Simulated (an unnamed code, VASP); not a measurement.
**HgS: VASP beside the unnamed code**

The input INCAR:

```
  ALGO = Normal
  EDIFF = 1E-7
  ENCUT = 520
  GGA = PE
  ISIF = 2
  ISMEAR = 0
  LASPH = T
  LCHARG = F
  LREAL = F
  LWAVE = F
  NBANDS = 16
  NELM = 60
  PREC = Accurate
  SIGMA = 0.027000000000000003
```

File KPOINTS:

```
k-points
0
Gamma
  8 8 8
```

POSCAR

```
HgS
1.0
    0.0000000000      2.9258500000      2.9258500000
    2.9258500000      0.0000000000      2.9258500000
    2.9258500000      2.9258500000      0.0000000000
Hg S
1 1
Direct
    0.0000000000      0.0000000000      0.0000000000
    0.7500000000      0.7500000000      0.7500000000
```

Contents of input.yaml:

```yaml
crystal:
  lattice:
    - [0.0, 2.92585, 2.92585]
    - [2.92585, 0.0, 2.92585]
    - [2.92585, 2.92585, 0.0]
  atoms:
    - { symbol: Hg, position: [0.0, 0.0, 0.0] }
    - { symbol: S, position: [0.75, 0.75, 0.75] }
hamiltonian:
  xc: pbe
  pseudopotentials: { kind: paw }
kpoints:
  mp_grid: { grid: [8, 8, 8] }
scf:
  occupations: { method: gaussian, width: 0.027 }
output:
  forces: true
  stress: true
  eigenvalues: true
```

Measurements of this composition are mostly on another form, of space group No. 152.

Alike in both runs: task single point; functional PBE; k mesh 8 × 8 × 8; occupations gaussian, width 0.027 eV; no spin polarisation.

```csv
,VASP,unnamed code
version,VASP 6.6.1,unnamed code
potentials or method,"VASP PAW PBE potentials, release 64 (Hg, S)",unnamed-code PAW
plane-wave cutoff (eV),520,420
valence electrons in the cell,18,26
```

```tsv
	VASP	unnamed code	unnamed code less VASP
gap on the k mesh at the Fermi level (eV)	none	none	-
pressure (GPa)	4.6	4.3	-0.32
```

A gap of «none» marks a metal or a gap that the smearing closes. The two sets of potentials don't hold the same shells in valence.

Spin-orbit coupling is left out, which matters for the levels of Hg.

How long it took:

|  | VASP | unnamed code |
| --- | --- | --- |
| wall time | not given | 1.8 s |
| run on | 1 core | 2 threads |
| processor | Intel Xeon Platinum 8488C (Sapphire Rapids) | Intel Xeon at 2.5 GHz (Skylake/Cascade Lake) |
| launch command | `mpirun -np 1 vasp_std > vasp.out` | `dft run input.yaml --threads 2 --pin off --max-ram 5632MiB --backend cpu --events-out ev --progress --plain --runs-dir out` |

Each run was timed once on a host shared with other jobs, which can slow it. A run may also have computed things that aren't shown. The unnamed code was a development build. These times show the scale of the cost.
